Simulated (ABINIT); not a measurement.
Set up this calculation in ABINIT 10.8.3 (patched build), as the native input.

| Item | Value |
| --- | --- |
| Task | single point |
| Functional | LDA |
| Potentials or basis | JTH PAW LDA v2.0 |
| Cutoff | 626 eV |
| k mesh | 9 × 9 × 9 |
| Occupations | fermi-dirac, width 0.05 eV |
| Spin | no spin polarisation |
| Fine-grid cutoff | 1224.51 eV |

Crystal: SrMoO3.

```
Mo Sr O
1.0
     4.08058    0.00000    0.00000
     0.00000    4.08058    0.00000
     0.00000    0.00000    4.08058
Mo Sr O
1 1 3
Direct
  0.00000 0.00000 0.00000
  0.50000 0.50000 0.50000
  0.00000 0.00000 0.50000
  0.00000 0.50000 0.00000
  0.50000 0.00000 0.00000
```

The cell is a database's computed one.

One way to write it, as run:

run.abi

```
# Pseudopotentials
pp_dirpath "./"
pseudos "Mo.LDA_PW-JTH.xml, Sr.LDA_PW-JTH.xml, O.LDA_PW-JTH.xml"

# Structure
acell 7.7111767399 7.7111767399 7.7111767399
rprim
     1.0000000000     0.0000000000     0.0000000000
     0.0000000000     1.0000000000     0.0000000000
     0.0000000000     0.0000000000     1.0000000000
ntypat 3
znucl 42 38 8
natom 5
typat 1 2 3 3 3
xcart
     0.0000000000     0.0000000000     0.0000000000
     3.8555883699     3.8555883699     3.8555883699
     0.0000000000     0.0000000000     3.8555883699
     0.0000000000     3.8555883699     0.0000000000
     3.8555883699     0.0000000000     0.0000000000

# Plane-wave basis
ecut 625.861884 eV
pawecutdg 45.0

# k points
kptopt 1
ngkpt 9 9 9
nshiftk 1
shiftk 0.0 0.0 0.0

# Exchange and correlation
ixc 7

# Bands and occupations
nband 26
occopt 3
tsmear 0.05 eV

# SCF cycle
nstep 100
tolvrs 1.0e-9

# Output
iomode 3
prtwf 0
prtden 0
prteig 0
prtebands 0
enunit 1
```

Potentials or basis: JTH PAW LDA v2.0.

Command:

```bash
$ abinit run.abi > log 2>&1
```

Results of the run:

- Pressure: -20.6 GPa
- Band gap on the k mesh: none (metal or under the smearing width)
- Valence electrons inside the program's atomic spheres: Mo 11.16; Sr 7.24; O 4.53

Caveat: so large a pressure means that the cell lies far from this level's equilibrium, or that cutoff or potentials fall short.

Run time: 96 s on 1 thread of Arm Neoverse V1, with other jobs on the host, peak memory 0.15 GiB.
